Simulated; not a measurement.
**SiO2: stress in a strained cell**

Aim: deform SiO2 (equal xy, yz and zx engineering shear strains of -1 %) and compute stress, forces and field gradients with LAPW, PAW and all-electron datasets made for the crystal.

Computed with an electronic-structure code (DFT PBE, scalar-relativistic, unless a step's input says otherwise).

### Step 1. Starting point

Symmetry: I-42d, No. 122, tetragonal system. Conventional cell: a = 4.748 Å, b = 4.748 Å, c = 7.488 Å, α = 90.00°, β = 90.00°, γ = 90.00°. Si (site symmetry -4) has 4 O at 1.62 Å as nearest neighbours. O (site symmetry 2) is surrounded by 2 Si at 1.62 Å.

As a file:

```cif
data_structure
_symmetry_space_group_name_H-M 'P 1'
_symmetry_Int_Tables_number 1
_cell_length_a 5.0289
_cell_length_b 5.0289
_cell_length_c 5.0289
_cell_angle_alpha 123.661
_cell_angle_beta 123.661
_cell_angle_gamma 83.768
_cell_volume 84.41
loop_
_atom_site_label
_atom_site_type_symbol
_atom_site_fract_x
_atom_site_fract_y
_atom_site_fract_z
_atom_site_occupancy
Si1 Si 0.00000 0.00000 0.00000 1
Si2 Si 0.75000 0.25000 0.50000 1
O1 O 0.99838 0.62500 0.87338 1
O2 O 0.37500 0.24838 0.37338 1
O3 O 0.75162 0.12500 0.12662 1
O4 O 0.87500 0.00162 0.62662 1
```

Atoms are numbered in the order of the input: Si1, Si2, O3, O4, O5, O6.

### Step 2. The deformed structure

Space group I-42d before, Cc after.

### Step 3. All-electron LAPW

Input file input.yaml:

```yaml
crystal:
  lattice:
    - [-2.40464025, 2.36720025, 3.744]
    - [2.36720025, -2.40464025, 3.744]
    - [2.38089975, 2.38089975, -3.7677405]
  atoms:
    - { symbol: Si, position: [0.0, 0.0, 0.0] }
    - { symbol: Si, position: [0.75, 0.25, 0.5] }
    - { symbol: O, position: [0.99838, 0.625, 0.87338] }
    - { symbol: O, position: [0.375, 0.24838, 0.37338] }
    - { symbol: O, position: [0.75162, 0.125, 0.12662] }
    - { symbol: O, position: [0.875, 0.00162, 0.62662] }
kpoints:
  mp_grid: { grid: [7, 7, 7] }
  band_path:
    path:
      - [0.0, 0.0, 0.0]
      - [0.5, 0.5, -0.5]
      - [0.1979952539, 0.8020047461, -0.5]
      - [-0.1979952539, 0.1979952539, 0.5]
      - [0.0, 0.0, 0.5]
      - [0.0, 0.0, 0.0]
      - [-0.5, 0.5, 0.0]
      - [0.0, 0.5, 0.0]
      - [0.0, 0.0, 0.0]
    npoints: 5
scf:
  occupations: { method: fermi_dirac, width: 0.03 }
hamiltonian:
  xc: pbe
  pseudopotentials: { kind: all_electron, lapw: { basis_error: 0.001 } }
output:
  forces: true
  stress: true
  eigenvalues: true
```

The run is started by

```bash
> dft run input.yaml --threads 2 --pin off --max-ram 6144MiB --backend cpu --events-out ev --progress --plain --runs-dir out
```

Output (excerpt; [...] marks lines left out):

```text
LAPW: plane waves up to 12.107 Å⁻¹, error target 1.0e-3 eV per atom; small_component_spin mean_spin; O in spheres of 0.774 Å, 8 of its electrons in bands, Dirac shells []; Si in spheres of 0.832 Å, 12 of its electrons in bands, Dirac shells []
[...]
Pseudopotentials: kind: all_electron
Pseudopotential: Si, LAPW, valence charge 12, Koelling and Harmon's equation, gaussian nucleus
Pseudopotential: O, LAPW, valence charge 8, Koelling and Harmon's equation, gaussian nucleus
Functional definition: PBE
[...]
Crystal: 6 atoms, lattice volume = 84.400 Å³
Basis set: ecut = 558.4945399291682 eV, 2519 PW (Γ), exchange–correlation at level 2
Bands: 34, of which v1, the nominal top of the filled ones, is band 28 counted from 1 (27 counted from 0)
Symmetry: 2 space group operations
Space group: Cc (ITA 9), of the structure as read, at distance tolerance 4.4e-5 Å
k-points: 100 of 343 (time reversal used)
[...]
SCF iter   1: F=—  HF=-23991.033225 eV  |F-HF|=—  |Δ(HF+E_count)|=         —  Δρ=1.35e-1  dr2=1.43e1  ethr=2.56e-2  ⟨swp⟩=2.0  Hψ=24202  notcnv=0
[...]
the basis was enlarged: its passes take 637.1 KiB over the memory plan, 2 of 2 planned eigensolver slots
[...]
SCF iter   9: F=-23984.801341 eV  HF=-23984.801341 eV  |F-HF|=4.70e-8  |Δ(HF+E_count)|=   5.17e-7  Δρ=4.47e-6  dr2=1.84e-8  ethr=3.15e-10  ⟨swp⟩=3.0  Hψ=10489  notcnv=0
[...]
NSCF: frozen V_eff on 41 k-points
SCF converged after 9 iterations
Free energy (F): -23984.801341 eV
[...]
E sigma→0 (E₀):  -23984.801341 eV
Fermi energy:    4.854858 eV
[...]
--- Forces (eV/Å), atoms counted from 1 ---
  atom   1  Si     0.02517352    -0.50196758    -0.23590554
  atom   2  Si    -0.50196758     0.02517352    -0.23590554
  atom   3  O      0.33742052     0.24701399     0.26782163
  atom   4  O      0.24701399     0.33742052     0.26782163
  atom   5  O     -0.08528470    -0.02235645    -0.03191877
  atom   6  O     -0.02235645    -0.08528470    -0.03191877
[...]
--- Stress (GPa, compression-positive) ---
        4.218075       1.114946       1.855226
        1.114946       4.218075       1.855226
        1.855226       1.855226       2.247365
  P = ⅓ Tr σ = 3.5612 GPa (35.612 kbar)
--- Band table (eV; the first three rows and the last of 100) ---
[...]
```

Run time: 1.9 min. Hardware: 2 threads of Intel Xeon 6975P-C (Granite Rapids), shared host; peak memory 1.2 GiB.

Read from it: pressure 3.56 GPa; gap 6.03 eV, direct at Γ; largest force 0.555 eV/Å.

### Step 4. PAW with frozen cores

Input file input.yaml:

```yaml
crystal:
  lattice:
    - [-2.40464025, 2.36720025, 3.744]
    - [2.36720025, -2.40464025, 3.744]
    - [2.38089975, 2.38089975, -3.7677405]
  atoms:
    - { symbol: Si, position: [0.0, 0.0, 0.0] }
    - { symbol: Si, position: [0.75, 0.25, 0.5] }
    - { symbol: O, position: [0.99838, 0.625, 0.87338] }
    - { symbol: O, position: [0.375, 0.24838, 0.37338] }
    - { symbol: O, position: [0.75162, 0.125, 0.12662] }
    - { symbol: O, position: [0.875, 0.00162, 0.62662] }
kpoints:
  mp_grid: { grid: [7, 7, 7] }
scf:
  occupations: { method: fermi_dirac, width: 0.03 }
hamiltonian:
  xc: pbe
  pseudopotentials: { kind: paw }
output:
  forces: true
  stress: true
  eigenvalues: true
  efg: { contact_densities: true }
```

The run is started by

```bash
> dft run input.yaml --threads 2 --pin off --max-ram 6144MiB --backend cpu --events-out ev --progress --plain --runs-dir out
```

Output:

```text
Engine: dft
Pseudopotentials: kind: paw
Pseudopotential: Si, paw, valence charge 4, recommended cutoff 420 eV (normal)
Pseudopotential: O, paw, valence charge 6, recommended cutoff 420 eV (normal)
[... 1 set-up line as earlier in the session ...]
  parameter kappa = 0.804
  parameter beta = 0.06672455060314922
  exchange = pbe_x(kappa = kappa, mu = beta*pi^2/3)
  correlation = pbe_c(beta = beta)
Crystal: 6 atoms, lattice volume = 84.400 Å³
Basis set: ecut = 420 eV, 1645 PW (Γ), exchange–correlation on 72×72×72 points (8 copies of the dense FFT grid, shifted against one another)
Bands: 22, of which v1, the nominal top of the filled ones, is band 16 counted from 1 (15 counted from 0)
[... 2 set-up lines as earlier in the session ...]
k-points: 100 of 343 (time reversal used)
Non-local potential: Si, projectors of the file, l = 0: 2, l = 1: 2, l = 2: 2
Non-local potential: O, projectors of the file, l = 0: 2, l = 1: 2, l = 2: 1
PAW form: soft (Blöchl's): semilocal exchange-correlation on the pseudo side does not see the compensation charge
PAW one-centre angular grid: Si, 110 points (default); XC on 64 Gauss nodes
PAW one-centre angular grid: O, 110 points (default); XC on 64 Gauss nodes
Initial density: superposition of atomic densities (neutral atoms: chi_scale 0, normalization atom), corrected by the library's trained network
Initial wavefunctions: pseudopotential atomic-orbital guess
Functional: x = pbe(κ = 0.804, μ = 0.2195149727645171), c = pbe(β = 0.06672455060314922)
SCF iter   1: F=—  HF=-3548.108576 eV  |F-HF|=—  |Δ(HF+E_count)|=         —  Δρ=1.00e-3  dr2=2.28e-4  ethr=1.77e-3  ⟨swp⟩=6.9  Hψ=13087  notcnv=0  defer=1
preconditioner: auto → none  [insulator: Δε(μ)=6.025 eV  Ē_g=16.701 eV  σ=0.030 eV  W_gap=1.00  n_scr=14 (ndim 8)  ℏωp=22.9 eV  f_vac=0.207  D(μ)=0.00/eV (n_scr^D=0)  ε∞_Penn≈2.9]
SCF iter   2: F=—  HF=-3548.111231 eV  |F-HF|=—  |Δ(HF+E_count)|=   2.65e-3  Δρ=5.73e-4  dr2=8.97e-5  ethr=7.12e-7  ⟨swp⟩=3.0  Hψ=5688  notcnv=0  defer=175
SCF iter   3: F=—  HF=-3548.111623 eV  |F-HF|=—  |Δ(HF+E_count)|=   3.92e-4  Δρ=2.31e-4  dr2=1.57e-5  ethr=2.80e-7  ⟨swp⟩=2.0  Hψ=3208  notcnv=0  defer=81
automatic band count: iteration 3 solves 21 bands in place of 22: the levels show a gap, and the empty bands left out lie too high to hold charge; the band table lists the bands solved (type scf.n_extra_bands for more)
SCF iter   4: F=—  HF=-3548.111710 eV  |F-HF|=—  |Δ(HF+E_count)|=   8.66e-5  Δρ=7.37e-5  dr2=2.83e-6  ethr=4.89e-8  ⟨swp⟩=2.0  Hψ=3608  notcnv=0  defer=81
SCF iter   5: F=—  HF=-3548.111709 eV  |F-HF|=—  |Δ(HF+E_count)|=   6.46e-7  Δρ=2.56e-5  dr2=2.39e-7  ethr=8.84e-9  ⟨swp⟩=2.0  Hψ=3208  notcnv=0  defer=81
SCF iter   6: F=-3548.111709 eV  HF=-3548.111709 eV  |F-HF|=5.79e-10  |Δ(HF+E_count)|=   2.71e-8  Δρ=3.29e-6  dr2=4.84e-9  ethr=3.13e-10  ⟨swp⟩=8.9  Hψ=9693  notcnv=0
SCF 1 converged in 6 iterations: F = -3548.111709 eV  dr2 = 4.84e-9
SCF converged after 6 iterations
Free energy (F): -3548.111709 eV
Harris-Foulkes:  -3548.111709 eV  (|F-HF|=5.79e-10)
Internal energy: -3548.111709 eV  (E = F + TS)
E sigma→0 (E₀):  -3548.111709 eV
Fermi energy:    4.235748 eV
--- Per-component energies (eV) ---
  E_band       = -171.132050
  E_kinetic    = 804.777573
  E_local      = -2198.355539  (includes V_loc(G=0)·N_el)
  E_nonlocal   = 240.450977
  E_hartree    = 804.650191
  E_xc         = -408.704334
  E_vxc        = -474.382376  (∫ρ·V_xc dr)
  E_paw        = -1662.266096  (= ΣΔE_a)
  E_vpaw       = -152.932883  (= ΣTr[D̂ρ^β])
  E_aug_tail   = 0.010393  (compensation charges beyond the density's cutoff)
  E_ewald      = -1128.674876
  E_smearing   = -0.000000  (= −TS)
  E_closure    = -0.000000  (closes the sum)
  Σ components = -3548.111709   (vs F -3548.111709, Δ=0.00e0)
--- Forces (eV/Å), atoms counted from 1 ---
  atom   1  Si     0.02442456    -0.50022121    -0.23610454
  atom   2  Si    -0.50022121     0.02442456    -0.23610454
  atom   3  O      0.33769720     0.24705095     0.26816980
  atom   4  O      0.24705095     0.33769720     0.26816980
  atom   5  O     -0.08551568    -0.02343993    -0.03206687
  atom   6  O     -0.02343993    -0.08551568    -0.03206687
  max |Σ_I F_I| component: 4.10e-6 eV/Å
--- Stress (GPa, compression-positive) ---
        4.229310       1.116327       1.854132
        1.116327       4.229310       1.854132
        1.854132       1.854132       2.268380
  P = ⅓ Tr σ = 3.5757 GPa (35.757 kbar)
--- PAW observables at the nuclei: V_zz in 10²¹ V/m², potentials from the cell's mean, atoms counted from 1 ---
  atom   1  Si V_zz =    -0.685763   η = 0.4958   by run symmetry: allowed
            electrostatic potential = -1353.839961 V   contact ρ = 12801.622989 e/Å³
  atom   2  Si V_zz =    -0.685763   η = 0.4958   by run symmetry: allowed
            electrostatic potential = -1353.839961 V   contact ρ = 12801.622989 e/Å³
  atom   3  O  V_zz =    +8.713705   η = 0.3310   by run symmetry: allowed
            electrostatic potential = -618.140612 V   contact ρ = 2153.954943 e/Å³
  atom   4  O  V_zz =    +8.713705   η = 0.3310   by run symmetry: allowed
            electrostatic potential = -618.140612 V   contact ρ = 2153.954943 e/Å³
  atom   5  O  V_zz =    +9.132478   η = 0.3166   by run symmetry: allowed
            electrostatic potential = -618.151369 V   contact ρ = 2153.980083 e/Å³
  atom   6  O  V_zz =    +9.132478   η = 0.3166   by run symmetry: allowed
            electrostatic potential = -618.151369 V   contact ρ = 2153.980083 e/Å³
--- Band table (eV; the first three rows and the last of 100) ---
  k-point 0: bands = ["-17.9151", "-15.8481", "-15.7815", "-15.7175", "-7.5963", "-4.0741", "-4.0667", "-3.7988", "-1.2836", "-0.8278", "-0.1860", "-0.1772", "-0.1129", "0.1284", "1.1558", "1.1842", "7.2092", "9.9079", "12.4525", "12.5428", "12.6375"]
  k-point 1: bands = ["-17.8258", "-15.9386", "-15.7942", "-15.7700", "-7.4072", "-4.2820", "-3.9689", "-3.6685", "-1.3600", "-0.7448", "-0.4694", "-0.2174", "-0.1628", "0.2657", "1.1236", "1.1430", "7.6865", "10.2223", "11.8157", "12.2888", "12.6880"]
  k-point 2: bands = ["-17.5696", "-16.2652", "-15.8222", "-15.8161", "-6.8934", "-4.7473", "-3.7202", "-3.4801", "-1.5233", "-0.9452", "-0.6130", "-0.4787", "-0.0422", "0.4593", "1.0391", "1.0542", "8.8358", "10.9502", "11.2580", "11.7781", "12.5847"]
  k-point 99: bands = ["-17.0439", "-16.9421", "-15.8249", "-15.7952", "-5.6904", "-5.4726", "-3.5212", "-3.4502", "-1.3944", "-1.1253", "-0.8841", "-0.4528", "-0.3393", "-0.1508", "1.0014", "1.0595", "10.2791", "10.3782", "10.7662", "10.9696", "13.1413"]
```

It took 4.3 s on 2 threads of Intel Xeon 6975P-C (Granite Rapids), shared host; peak memory 0.49 GiB.

Result: pressure 3.58 GPa; gap on the k mesh 6.03 eV (an odd mesh misses the zone boundary); largest force 0.554 eV/Å; Vzz Si1 -0.69 (η = 0.50), O3 8.71 (η = 0.33), O5 9.13 (η = 0.32) (10²¹ V/m²).

### Step 5. All-electron PAW on datasets made for the crystal

Edit input.yaml of step 4 so:

```diff
@@ -18,3 +18,3 @@
   xc: pbe
-  pseudopotentials: { kind: paw }
+  pseudopotentials: { kind: all_electron, datasets: crystal }
 output:
```

The run is started by

```bash
> dft run input.yaml --threads 2 --pin off --max-ram 6144MiB --backend cpu --events-out ev --progress --plain --runs-dir out
```

Output:

```text
hamiltonian.pseudopotentials.datasets: crystal makes datasets for this crystal and solves the spheres of its atoms anew in each pass: cutoff 560.0 eV, the density's 2800.0 eV; for an error of 0.50 meV an atom under PBE, 3.0 meV for the cell; an energy difference from a run of another recipe may be off by several times the error for the cell, under r2SCAN by more, where some 0.1 meV an atom stays at smaller errors; O in spheres of 0.841 Å, 6 of its electrons in bands; Si in spheres of 0.757 Å, 4 of its electrons in bands, 8 on its site; only band paths and densities of states list, in semicore columns, the levels of the semicore shells that are solved separately: 2s of Si, 2p of Si
[... 2 set-up lines as earlier in the session ...]
Pseudopotential: Si, paw, valence charge 12, recommended cutoff 560 eV (normal), Koelling and Harmon's equation, gaussian nucleus
Pseudopotential: O, paw, valence charge 6, recommended cutoff 560 eV (normal), Koelling and Harmon's equation, gaussian nucleus
[... 5 set-up lines as earlier in the session ...]
Crystal: 6 atoms, lattice volume = 84.400 Å³
Basis set: ecut = 560 eV, 2531 PW (Γ), exchange–correlation on 90×90×90 points (8 copies of the dense FFT grid, shifted against one another)
Bands: 22, of which v1, the nominal top of the filled ones, is band 16 counted from 1 (15 counted from 0)
[... 2 set-up lines as earlier in the session ...]
k-points: 100 of 343 (time reversal used)
Non-local potential: Si, projectors of the file, l = 0: 1, l = 1: 1
Non-local potential: O, projectors of the file, l = 0: 1, l = 1: 2
[... 1 set-up line as earlier in the session ...]
PAW one-centre angular grid: Si, 110 points (default); XC on its mesh's 1803 points in the sphere
PAW one-centre angular grid: O, 110 points (default); XC on its mesh's 1887 points in the sphere
Initial density: superposition of atomic densities (neutral atoms: chi_scale 0, normalization atom)
[... 2 set-up lines as earlier in the session ...]
iter 1 solved again at ethr=6.72e-2 eV; its pass at ethr=1.00e-1 eV (dr2=2.15e1 eV) is discarded
SCF iter   1: F=—  HF=-23990.703328 eV  |F-HF|=—  |Δ(HF+E_count)|=         —  Δρ=1.69e-1  dr2=2.08e1  ethr=6.72e-2  ⟨swp⟩=2.0  Hψ=12821  notcnv=0
preconditioner: auto → none  [insulator: Δε(μ)=7.931 eV  Ē_g=18.356 eV  σ=0.030 eV  W_gap=1.00  n_scr=14 (ndim 8)  ℏωp=22.9 eV  f_vac=0.091  D(μ)=0.00/eV (n_scr^D=0)  ε∞_Penn≈2.6]
SCF iter   2: F=—  HF=-23985.431673 eV  |F-HF|=—  |Δ(HF+E_count)|=    5.27e0  Δρ=8.07e-2  dr2=2.42e0  ethr=6.51e-2  ⟨swp⟩=3.8  Hψ=6539  notcnv=0  defer=2
iter 3 solved again at ethr=5.56e-4 eV; its pass at ethr=7.55e-3 eV (dr2=1.78e-1 eV) is discarded
SCF iter   3: F=—  HF=-23984.776360 eV  |F-HF|=—  |Δ(HF+E_count)|=   6.55e-1  Δρ=2.10e-2  dr2=1.75e-1  ethr=5.56e-4  ⟨swp⟩=3.1  Hψ=10590  notcnv=0  defer=38
SCF iter   4: F=—  HF=-23984.802536 eV  |F-HF|=—  |Δ(HF+E_count)|=   2.62e-2  Δρ=2.56e-3  dr2=4.54e-3  ethr=5.47e-4  ⟨swp⟩=4.2  Hψ=5118  notcnv=0  defer=19
SCF iter   5: F=—  HF=-23984.803469 eV  |F-HF|=—  |Δ(HF+E_count)|=   9.33e-4  Δρ=9.84e-4  dr2=6.60e-4  ethr=1.42e-5  ⟨swp⟩=4.5  Hψ=7042  notcnv=0  defer=44
SCF iter   6: F=—  HF=-23984.803292 eV  |F-HF|=—  |Δ(HF+E_count)|=   1.77e-4  Δρ=4.02e-4  dr2=9.02e-5  ethr=2.06e-6  ⟨swp⟩=3.2  Hψ=5240  notcnv=0  defer=16
SCF iter   7: F=—  HF=-23984.803297 eV  |F-HF|=—  |Δ(HF+E_count)|=   5.35e-6  Δρ=1.44e-4  dr2=9.27e-6  ethr=2.82e-7  ⟨swp⟩=3.1  Hψ=4971  notcnv=0  defer=7
SCF iter   8: F=—  HF=-23984.803299 eV  |F-HF|=—  |Δ(HF+E_count)|=   2.10e-6  Δρ=4.31e-5  dr2=1.01e-6  ethr=2.90e-8  ⟨swp⟩=2.7  Hψ=3948  notcnv=0  defer=6
SCF iter   9: F=-23984.803300 eV  HF=-23984.803300 eV  |F-HF|=1.89e-8  |Δ(HF+E_count)|=   3.99e-7  Δρ=6.76e-6  dr2=1.35e-8  ethr=3.16e-9  ⟨swp⟩=3.0  Hψ=5383  notcnv=0  defer=2
SCF 1 converged in 9 iterations: F = -23984.803295 eV  dr2 = 1.35e-8
  Residual-converged pass: ⟨swp⟩=4.0  Hψ=6319  notcnv=0  max |occ|·‖R‖ = 6.6e-6 eV (tolerance 6.7e-6 eV)  dr2=1.46e-8  dr2_onsite=1.85e-8  max |Δocc| = 0.0e0
SCF converged after 9 iterations
Free energy (F): -23984.803295 eV
Harris-Foulkes:  -23984.803295 eV  (|F-HF|=1.89e-8)
Internal energy: -23984.803295 eV  (E = F + TS)
E sigma→0 (E₀):  -23984.803295 eV
Past the cutoff: the bands carry plane waves up to 1.75 times it, of which those up to 1.5 times it add -0.000103 eV an atom, each by itself; the spheres take 0.000128 eV an atom off the energy for waves past 1.75 times it
By the cutoff:   a pressure is off by up to 0.006 GPa (1.2 times the spheres' own share and the shells' term, over an atom's volume, and 0.004 GPa: a bound that held against runs at twice the plane waves)
Past the cutoffs: a stress includes 0.0022 GPa for waves and charges beyond them, in addition to the slope of what the spheres take
In the spheres:  the bands' charges fall short by 1.1e-7 e at most (sound up to 1e-3), those of shells solved beside the bands by 1.9e-7 e (sound up to 5e-4)
Fermi energy:    4.854838 eV
--- Per-component energies (eV) ---
  The terms above E_closure are by the made datasets' own strengths, without shells solved beside the bands.
--- Forces (eV/Å), atoms counted from 1 ---
  atom   1  Si     0.02517047    -0.50206556    -0.23594119
  atom   2  Si    -0.50206556     0.02517047    -0.23594119
  atom   3  O      0.33746462     0.24750184     0.26785193
  atom   4  O      0.24750184     0.33746462     0.26785193
  atom   5  O     -0.08528688    -0.02279209    -0.03190252
  atom   6  O     -0.02279209    -0.08528688    -0.03190252
  max |Σ_I F_I| component: 1.64e-5 eV/Å
--- Stress (GPa, compression-positive) ---
        4.219898       1.115086       1.855211
        1.115086       4.219898       1.855211
        1.855211       1.855211       2.249657
  P = ⅓ Tr σ = 3.5632 GPa (35.632 kbar)
  It holds what live shells' own plane waves past their cutoff add
--- PAW observables at the nuclei: V_zz in 10²¹ V/m², potentials from the cell's mean, atoms counted from 1 ---
  atom   1  Si V_zz =    -0.692540   η = 0.4929   by run symmetry: allowed
            electrostatic potential = -1353.903954 V   contact ρ = 12810.550284 e/Å³
  atom   2  Si V_zz =    -0.692540   η = 0.4929   by run symmetry: allowed
            electrostatic potential = -1353.903954 V   contact ρ = 12810.550284 e/Å³
  atom   3  O  V_zz =    +8.483271   η = 0.3299   by run symmetry: allowed
            electrostatic potential = -618.148329 V   contact ρ = 2154.459395 e/Å³
  atom   4  O  V_zz =    +8.483271   η = 0.3299   by run symmetry: allowed
            electrostatic potential = -618.148329 V   contact ρ = 2154.459386 e/Å³
  atom   5  O  V_zz =    +8.893769   η = 0.3155   by run symmetry: allowed
            electrostatic potential = -618.165863 V   contact ρ = 2154.482982 e/Å³
  atom   6  O  V_zz =    +8.893769   η = 0.3155   by run symmetry: allowed
            electrostatic potential = -618.165863 V   contact ρ = 2154.482987 e/Å³
--- Band table (eV; the first three rows and the last of 100) ---
  k-point 0: bands = ["-17.2942", "-15.2294", "-15.1625", "-15.0981", "-6.9807", "-3.4581", "-3.4507", "-3.1830", "-0.6692", "-0.2124", "0.4278", "0.4364", "0.5011", "0.7411", "1.7713", "1.7998", "7.8320", "10.5151", "13.0624", "13.1598"]
  k-point 1: bands = ["-17.2050", "-15.3198", "-15.1752", "-15.1505", "-6.7918", "-3.6662", "-3.3529", "-3.0527", "-0.7455", "-0.1296", "0.1445", "0.3970", "0.4512", "0.8791", "1.7389", "1.7584", "8.3093", "10.8294", "12.4313", "12.9018"]
  k-point 2: bands = ["-16.9489", "-15.6458", "-15.2032", "-15.1969", "-6.2781", "-4.1317", "-3.1041", "-2.8643", "-0.9086", "-0.3309", "0.0019", "0.1362", "0.5726", "1.0734", "1.6543", "1.6694", "9.4588", "11.5567", "11.8715", "12.3918"]
  k-point 99: bands = ["-16.4236", "-16.3218", "-15.2059", "-15.1762", "-5.0756", "-4.8578", "-2.9049", "-2.8339", "-0.7794", "-0.5104", "-0.2695", "0.1617", "0.2753", "0.4640", "1.6165", "1.6746", "10.8984", "10.9969", "11.3753", "11.5783"]
```

It took 29 s on 2 threads of Intel Xeon 6975P-C (Granite Rapids), shared host; peak memory 1.8 GiB.

In short: pressure 3.56 GPa; gap on the k mesh 6.03 eV (an odd mesh misses the zone boundary); largest force 0.555 eV/Å; Vzz Si1 -0.69 (η = 0.49), O3 8.48 (η = 0.33), O5 8.89 (η = 0.32) (10²¹ V/m²).

### Step 6. Stress and forces compared

Stress (GPa, compression positive):

```tsv
method	xx	yy	zz	yz	xz	xy
LAPW	4.22	4.22	2.25	1.86	1.86	1.11
PAW	4.23	4.23	2.27	1.85	1.85	1.12
crystal datasets	4.22	4.22	2.25	1.86	1.86	1.12
```

Forces (eV/Å):

```tsv
atom	LAPW x	LAPW y	LAPW z	PAW x	PAW y	PAW z	crystal datasets x	crystal datasets y	crystal datasets z
Si1	0.025	-0.502	-0.236	0.024	-0.500	-0.236	0.025	-0.502	-0.236
Si2	-0.502	0.025	-0.236	-0.500	0.024	-0.236	-0.502	0.025	-0.236
O3	0.337	0.247	0.268	0.338	0.247	0.268	0.337	0.248	0.268
O4	0.247	0.337	0.268	0.247	0.338	0.268	0.248	0.337	0.268
O5	-0.085	-0.022	-0.032	-0.086	-0.023	-0.032	-0.085	-0.023	-0.032
O6	-0.022	-0.085	-0.032	-0.023	-0.086	-0.032	-0.023	-0.085	-0.032
```

| method | pressure (GPa) | gap on the k mesh (eV) | largest force (eV/Å) | Vzz Si1 (10²¹ V/m²) | Vzz O3 (10²¹ V/m²) | Vzz O5 (10²¹ V/m²) | SCF cycles, all passes |
| --- | --- | --- | --- | --- | --- | --- | --- |
| LAPW | 3.56 | 6.03 | 0.555 | – | – | – | 9 |
| PAW | 3.58 | 6.03 | 0.554 | -0.69 | 8.71 | 9.13 | 6 |
| crystal datasets | 3.56 | 6.03 | 0.555 | -0.69 | 8.48 | 8.89 | 9 |

### Step 7. Outcome

| quantity | value |
| --- | --- |
| pressure | LAPW 3.56, PAW 3.58, crystal datasets 3.56 GPa |
| largest shear or deviatoric stress (LAPW) | 1.86 GPa |

In words: The largest part of the stress beyond the pressure is 1.86 GPa in size; the atoms are carried along and not relaxed. No run of the undeformed cell stands beside it, so the pressure holds what the given cell had before the change. PAW: stress within 0.02 GPa of LAPW, forces within 2 meV/Å. Crystal datasets: stress within 0.01 GPa of LAPW, forces within 1 meV/Å.
